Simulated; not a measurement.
**RbPbCl3: the band gap up the ladder of functionals**

One table from this session's results is given with a row withheld; the runs are named, their logs left out.

Program: an electronic-structure code. PAW datasets, plane waves. (Simulation; spin polarisation is off.)

## The cell

The cell was relaxed beforehand with r2SCAN+rVV10.

The symmetry is Pm-3m (No. 221, cubic); a = 5.618 Å in the conventional setting, 35.45 Å³ an atom. Near Rb stand 12 Cl at 3.97 Å; near Pb stand 6 Cl at 2.81 Å; near Cl stand 2 Pb at 2.81 Å and 4 Rb at 3.97 Å.

As a file:

```
CELL_PARAMETERS angstrom
5.61751 0.00000 0.00000
0.00000 5.61751 0.00000
0.00000 0.00000 5.61751
ATOMIC_POSITIONS crystal
Rb 0.50000 0.50000 0.50000
Pb 0.00000 0.00000 0.00000
Cl 0.50000 0.00000 0.00000
Cl 0.00000 0.50000 0.00000
Cl 0.00000 0.00000 0.50000
```

Set-up of the first run:

File input.yaml:

```yaml
crystal:
  lattice:
    - [5.6175093145, 0.0, 0.0]
    - [0.0, 5.6175093145, 0.0]
    - [0.0, 0.0, 5.6175093145]
  atoms:
    - { symbol: Rb, position: [0.5, 0.5, 0.5] }
    - { symbol: Pb, position: [0.0, 0.0, 0.0] }
    - { symbol: Cl, position: [0.5, 0.0, 0.0] }
    - { symbol: Cl, position: [0.0, 0.5, 0.0] }
    - { symbol: Cl, position: [0.0, 0.0, 0.5] }
kpoints:
  mp_grid: { grid: [4, 4, 4] }
  band_path:
    path:
      - [[0.0, 0.0, 0.0], [1.410572630037e-51, 0.5, -3.673189976634e-70], [0.5, 0.5, -3.428441034235e-35], [0.0, 0.0, 0.0], [0.5, 0.5, 0.5], [1.410572630037e-51, 0.5, -3.673189976634e-70]]
      - [[0.5, 0.5, 0.5], [0.5, 0.5, -3.428441034235e-35]]
    npoints: 10
hamiltonian:
  xc: pbe
scf:
  occupations: { method: fermi_dirac, width: 0.02 }
  n_extra_bands: 5
output:
  forces: true
  stress: true
  eigenvalues: true
```

Command:

```bash
$ dft run input.yaml --threads 4 --pin off --max-ram 5529MiB --backend cpu --events-out ev --progress --plain --runs-dir out
```

Among the steps run: PBE bands along the symmetry lines; Single point with r2SCAN; HSE06; Single point with PBE+SOC; PBE0 at the same geometry; Single point with LDA; Single point with DDH-PBE0; LC-ωPBE at the same geometry.

One of the session's tables, all rows but one given; the rest of the session is left out.

```
   level  gap (eV)
     PBE         ?
  r2SCAN      2.36
   HSE06      2.67
 PBE+SOC      0.74
    PBE0      3.32
     LDA      1.80
DDH-PBE0      3.40
 LC-ωPBE      7.05
```

Q: Estimate the row for PBE from the others.

As computed: gap (eV): 1.99. In the column «gap (eV)» it lies between LDA (1.80) and r2SCAN (2.36).

Meshes: PBE 4×4×4, r2SCAN 4×4×4, HSE06 4×4×4, PBE+SOC 4×4×4, PBE0 4×4×4, LDA 4×4×4, DDH-PBE0 4×4×4, LC-ωPBE 4×4×4.

PBE reaches 75 % of the HSE06 value, and r2SCAN 88 %. PBE0 lies 0.65 eV above HSE06, which differs from it by screening the long-range exchange.

Caveats from the session: Warnings in the runs' records: stress exchange threshold loose, stress scf threshold loose.

Time and hardware: 8 timed runs behind this (inputs of 5 atoms) needed 2.7 s to 7 min of wall time each (median 43 s), on 4 threads of Arm Neoverse N1. For example: LDA single point, 2.7 s; PBE band structure, 4.9 s; r2SCAN single point, 6.3 s; LC-wPBE single point, 70 s; PBE0 single point, 92 s; HSE06 single point, 94 s. Each time covers all that its run computed. The hosts were shared, so the times are rough. The program was a development build.
